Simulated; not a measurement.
This log comes from an electronic-structure code, run on Mg2PbO4 (Pbam) from a database of computed structures. The cell was relaxed beforehand with PBEsol.

The cell given to it:
```cif
data_structure
_symmetry_space_group_name_H-M 'P 1'
_symmetry_Int_Tables_number 1
_cell_length_a 5.2365
_cell_length_b 10.1519
_cell_length_c 3.1668
_cell_angle_alpha 90.000
_cell_angle_beta 90.000
_cell_angle_gamma 90.000
_cell_volume 168.35
loop_
_atom_site_label
_atom_site_type_symbol
_atom_site_fract_x
_atom_site_fract_y
_atom_site_fract_z
_atom_site_occupancy
Mg1 Mg 0.02174 0.28480 0.00000 1
Mg2 Mg 0.47826 0.78480 0.00000 1
Mg3 Mg 0.52174 0.21520 0.00000 1
Mg4 Mg 0.97826 0.71520 0.00000 1
Pb1 Pb 0.00000 0.00000 0.50000 1
Pb2 Pb 0.50000 0.50000 0.50000 1
O1 O 0.22609 0.82059 0.50000 1
O2 O 0.21406 0.09723 0.00000 1
O3 O 0.28594 0.59723 0.00000 1
O4 O 0.27391 0.32059 0.50000 1
O5 O 0.72609 0.67941 0.50000 1
O6 O 0.71406 0.40277 0.00000 1
O7 O 0.78594 0.90277 0.00000 1
O8 O 0.77391 0.17941 0.50000 1
```

Abridged output:
```
Crystal: 14 atoms, lattice volume = 168.347 Å³
Basis set: ecut = 420 eV, 3279 PW (Γ)
Bands: 72, of which v1, the nominal top of the filled ones, is band 58 counted from 1 (57 counted from 0)
Symmetry: 8 space group operations
k-points: 28 of 48 (irreducible under 1 space group operation, time reversal used)
preconditioner: auto → Resta (q_TF=auto, 2.564 Å⁻¹)  ε∞=3.6  [insulator: Δε(μ)=1.190 eV  ℏωp=26.2 eV]
WARN: field response: ε∞ stands inside a basis, on 6×4×10 points; the force constants stand on the 4×2×6 k-mesh, whose period is 9.50 times the interband length at k = (0.0000, 0.0000, 0.0000), direct gap 1.520 eV, under 14 […]
Free energy (F): -35651.076158 eV
Fermi energy:    7.509806 eV
--- Phonons (Γ-DFPT): 12 representative perturbations + reference ---
  Γ frequencies (cm⁻¹): 0.00 0.00 0.00 42.57 46.94 83.95 93.55 135.86 139.57 142.67 152.54 196.07 200.65 226.70 232.81 259.68 268.64 292.15 306.35 316.36 318.89 324.61 335.46 336.33 337.09 352.96 370.24 388.01 404.50 412.19 426.80 442.52 458.71 477.99 479.72 492.32 519.18 550.93 553.76 601.23 604.89 616.65
  ε∞ (high-frequency dielectric tensor):
        3.896985     0.000000     0.000000
        0.000000     4.999842     0.000000
        0.000000     0.000000     4.786188
  ε⁰ (static dielectric tensor: ions relaxed, cell fixed):
       10.561549     0.000000     0.000000
        0.000000    13.937900     0.000000
        0.000000     0.000000    13.664763
  ε⁰ − ε∞ (ionic part):
        6.664564     0.000000     0.000000
        0.000000     8.938058     0.000000
        0.000000     0.000000     8.878575
  Born effective charges Z* (e; rows j = field, columns β = displacement):
    site 0:
         2.22802   -0.02233    0.00000
         0.16019    2.24339    0.00000
         0.00000    0.00000    2.01173
    site 1:
         2.22802    0.02233    0.00000
        -0.16019    2.24339    0.00000
         0.00000    0.00000    2.01173
    site 2:
         2.22802    0.02233    0.00000
        -0.16019    2.24339    0.00000
         0.00000    0.00000    2.01173
    site 3:
         2.22802   -0.02233    0.00000
         0.16019    2.24339    0.00000
         0.00000    0.00000    2.01173
    site 4:
         3.02038   -0.13648    0.00000
        -0.17798    3.85759    0.00000
         0.00000    0.00000    4.69146
    site 5:
         3.02038    0.13648    0.00000
         0.17798    3.85759    0.00000
         0.00000    0.00000    4.69146
    site 6:
        -1.90948    0.39009    0.00000
         0.41361   -2.13337    0.00000
         0.00000    0.00000   -2.01710
    site 7:
        -1.82872   -0.48800    0.00000
        -0.42611   -2.03882    0.00000
         0.00000    0.00000   -2.34036
    site 8:
        -1.82872    0.48800    0.00000
         0.42611   -2.03882    0.00000
         0.00000    0.00000   -2.34036
    site 9:
        -1.90948   -0.39009    0.00000
        -0.41361   -2.13337    0.00000
         0.00000    0.00000   -2.01710
    site 10:
        -1.90948   -0.39009    0.00000
        -0.41361   -2.13337    0.00000
         0.00000    0.00000   -2.01710
    site 11:
        -1.82872    0.48800    0.00000
         0.42611   -2.03882    0.00000
         0.00000    0.00000   -2.34036
    site 12:
        -1.82872   -0.48800    0.00000
        -0.42611   -2.03882    0.00000
         0.00000    0.00000   -2.34036
    site 13:
        -1.90948    0.39009    0.00000
         0.41361   -2.13337    0.00000
         0.00000    0.00000   -2.01710
  ε∞ is read to err by 3.0e-2, Z* by 2.7e-2 e
  optical modes at Γ without the LO–TO term, one row a degenerate level:
      ω (cm⁻¹)  modes    IR ((D/Å)²/amu)
         42.57      1             0.0000
         46.94      1             0.0000
         83.95      1             0.0000
         93.55      1             0.0044
        135.86      1             0.0000
        139.57      1             0.0000
        142.67      1             0.5016
        152.54      1             0.1157
        196.07      1             0.0000
        200.65      1             7.5053
        226.70      1             2.1902
        232.81      1             0.0000
        259.68      1            28.6675
        268.64      1             0.0000
        292.15      1             0.0000
        306.35      1             0.0126
        316.36      1             7.0797
        318.89      1            65.1280
        324.61      1             0.0000
        335.46      1             0.0000
        336.33      1             0.0000
        337.09      1            21.3519
        352.96      1             1.3091
        370.24      1             0.0000
        388.01      1             0.0000
        404.50      1             0.0000
        412.19      1             0.0000
        426.80      1            10.0856
        442.52      1             0.0000
        458.71      1             0.0000
        477.99      1            41.6582
        479.72      1             0.0000
        492.32      1             0.4837
        519.18      1            23.7758
        550.93      1             0.4935
        553.76      1             0.0000
        601.23      1             0.0000
        604.89      1             3.2135
        616.65      1             0.0000
  optical modes at Γ + LO–TO along q̂ = [1.0000, 0.0000, 0.0000]:
      ω (cm⁻¹)  modes    IR ((D/Å)²/amu)
         42.57      1             0.0000
         46.94      1             0.0000
         83.95      1             0.0000
         93.55      1             0.0044
        135.86      1             0.0000
        139.57      1             0.0000
        144.29      1             0.0405
        152.54      1             0.1157
        196.07      1             0.0000
        216.28      1             0.3328
        232.81      1             0.0000
        241.30      1             1.2396
        259.68      1            28.6675
        268.64      1             0.0000
        292.15      1             0.0000
        306.35      1             0.0126
        318.89      1            65.1280
        324.61      1             0.0000
        333.72      1             1.3842
        335.46      1             0.0000
        336.33      1             0.0000
        337.09      1            21.3519
        357.99      1             0.8108
        370.24      1             0.0000
        388.01      1             0.0000
        404.50      1             0.0000
        412.19      1             0.0000
        426.80      1            10.0856
        442.52      1             0.0000
        458.71      1             0.0000
        479.72      1             0.0000
        492.32      1             0.4837
        519.18      1            23.7758
        550.93      1             0.4935
        553.76      1             0.0000
        584.25      1            10.6706
        601.23      1             0.0000
        616.65      1             0.0000
        656.24      1            48.9791
  optical modes at Γ + LO–TO along q̂ = [0.0000, 1.0000, 0.0000]:
      ω (cm⁻¹)  modes    IR ((D/Å)²/amu)
         42.57      1             0.0000
         46.94      1             0.0000
         83.95      1             0.0000
         93.57      1             0.0005
        135.86      1             0.0000
        139.57      1             0.0000
        142.67      1             0.5016
        152.54      1             0.1157
        196.07      1             0.0000
        200.65      1             7.5053
        226.70      1             2.1902
        232.81      1             0.0000
        268.64      1             0.0000
        292.15      1             0.0000
        297.11      1             1.5515
        306.39      1             0.0069
        316.36      1             7.0797
        318.89      1            65.1280
        324.61      1             0.0000
        335.46      1             0.0000
        336.33      1             0.0000
        352.96      1             1.3091
        370.24      1             0.0000
        388.01      1             0.0000
        404.50      1             0.0000
        412.19      1             0.0000
        413.81      1            13.3332
        426.80      1            10.0856
        442.52      1             0.0000
        458.71      1             0.0000
        477.99      1            41.6582
        479.72      1             0.0000
        492.83      1             0.0793
        550.14      1             0.2313
        553.76      1             0.0000
        601.23      1             0.0000
        604.89      1             3.2135
        616.65      1             0.0000
        617.22      1            59.5868
  optical modes at Γ + LO–TO along q̂ = [0.0000, 0.0000, 1.0000]:
      ω (cm⁻¹)  modes    IR ((D/Å)²/amu)
         42.57      1             0.0000
         46.94      1             0.0000
         83.95      1             0.0000
         93.55      1             0.0044
        135.86      1             0.0000
        139.57      1             0.0000
        142.67      1             0.5016
        152.84      1             0.0102
        196.07      1             0.0000
        200.65      1             7.5053
        226.70      1             2.1902
        232.81      1             0.0000
        259.68      1            28.6675
        268.64      1             0.0000
        292.15      1             0.0000
        306.35      1             0.0126
        316.36      1             7.0797
        324.61      1             0.0000
        335.46      1             0.0000
        336.33      1             0.0000
        337.09      1            21.3519
        352.96      1             1.3091
        370.24      1             0.0000
        388.01      1             0.0000
        404.50      1             0.0000
        407.69      1             2.5806
        412.19      1             0.0000
        442.52      1             0.0000
        458.71      1             0.0000
        477.99      1            41.6582
        479.72      1             0.0000
        492.32      1             0.4837
        519.18      1            23.7758
        550.93      1             0.4935
        553.76      1             0.0000
        562.98      1            72.7385
        601.23      1             0.0000
        604.89      1             3.2135
        616.65      1             0.0000
```

Q: Reconstruct the input.

A:
```yaml
crystal:
  # lattice and atoms as above
kpoints:
  mp_grid: { grid: [4, 2, 6] }
hamiltonian:
  xc: pbesol
scf:
  occupations: { method: fixed }
phonons:
  method: dfpt
  dielectric: true
  qpoints: [[0, 0, 0]]
  rigid_motions: translations
```
Frequencies at Γ with ε∞ and Born charges come from phonons by dfpt with dielectric on. The lines shown narrow the functional down without fixing it; this is the one that was run. Keys that aren't typed take their defaults; thresholds and the kind of smearing can't be read off these lines.

The log's warnings on the mesh tell which of these values aren't settled.

Wall time 41 s on 1 × NVIDIA H100 80GB HBM3 with 2 threads of AMD EPYC 7R13 Processor (Zen 3), with other jobs on the host, load about 1.7 per core; peak host memory 3.2 GiB.

Spin-unpolarised throughout; all numbers are computed.

Spin-orbit coupling is left out; in compounds of Pb, Bi, Tl or Hg it can lower a gap by up to about 1 eV, split its edges or invert the bands.

For a response run the program warns that the ground state's bands aren't all converged, so ε∞ carries an extra error.
